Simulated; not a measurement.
# TePd: experiment and calculation

**What was measured.**

“Evidence for unconventional superconductivity and nontrivial topology in PdTe”, 2023, pmc:10133450 reports, for a bulk crystal of TePd: lattice constant a 4.152 ± 0.002 Å.

“PdTe a 4.5K Type II BCS Superconductor”, 2014, arxiv:1411.1181 reports, for a powder of TePd at 300 K: lattice constant c 5.6732 ± 0.0004 Å.

The runs below are set against these values where they give the same quantity.

The calculation used DFT PBE, scalar-relativistic, plane waves, PAW.

Cutoff 420 eV; k points 12×12×8 on the computed 4-atom cell (Γ-centred); Gaussian smearing, width 0.10 eV; no spin polarisation.

Relaxed structure, symmetry kept:

```xyz
4
Lattice="4.2153 0.0000 0.0000 -2.1076 3.6505 0.0000 0.0000 0.0000 5.7395" Properties=species:S:1:pos:R:3 pbc="T T T"
Te    0.0000    2.4337    1.4349
Te    2.1076    1.2168    4.3046
Pd    0.0000    0.0000    0.0000
Pd    0.0000    0.0000    2.8697
```

```json
{
 "Space group": "P6_3/mmc (No. 194)",
 "Volume per atom": "22.08 Å³",
 "Formation energy from the elements' standard states (uncorrected)": "-0.350 eV/atom",
 "Kohn–Sham band gap": "none (metal)",
 "Density of states at the Fermi level": "1.94 states/eV per cell",
 "Löwdin character within 0.5 eV of the Fermi level": "Te 5p 59 %, Pd 4d 33 %, unprojected 5 %",
 "Bader charges (e)": "Te (2 in the cell) 0.17, Pd (2 in the cell) -0.17"
}
```

Spin-orbit coupling is left out, which matters for the bands of heavy elements.

A measured lattice constant a of TePd is 4.152 Å (the paper above); the calculated 4.215 Å misses it by +1.5 %. 2 values of this kind are on record (4.152 to 4.15331 Å); this one was drawn at random among those near their median, those with a stated uncertainty first. A measured lattice constant c of TePd is 5.6732 Å (300 K; powder; the paper above); the calculated 5.739 Å misses it by +1.2 %. 2 values of this kind are on record (5.671 to 5.6732 Å); this one was drawn at random among those near their median, those with a stated uncertainty first. The calculation is for 0 K without zero-point motion.

Time and hardware: 3 timed runs behind this needed 4.8 to 91 s of wall time each, on one thread of Arm Neoverse V1 (where recorded). For example: PBE single point, 91 s. Launch command of the longest: `dft run input.yaml --threads 1 --pin off --max-ram 2560MiB --backend cpu --events-out ev --progress --plain --runs-dir out`. Some hosts were shared with other jobs. The program was a development build.
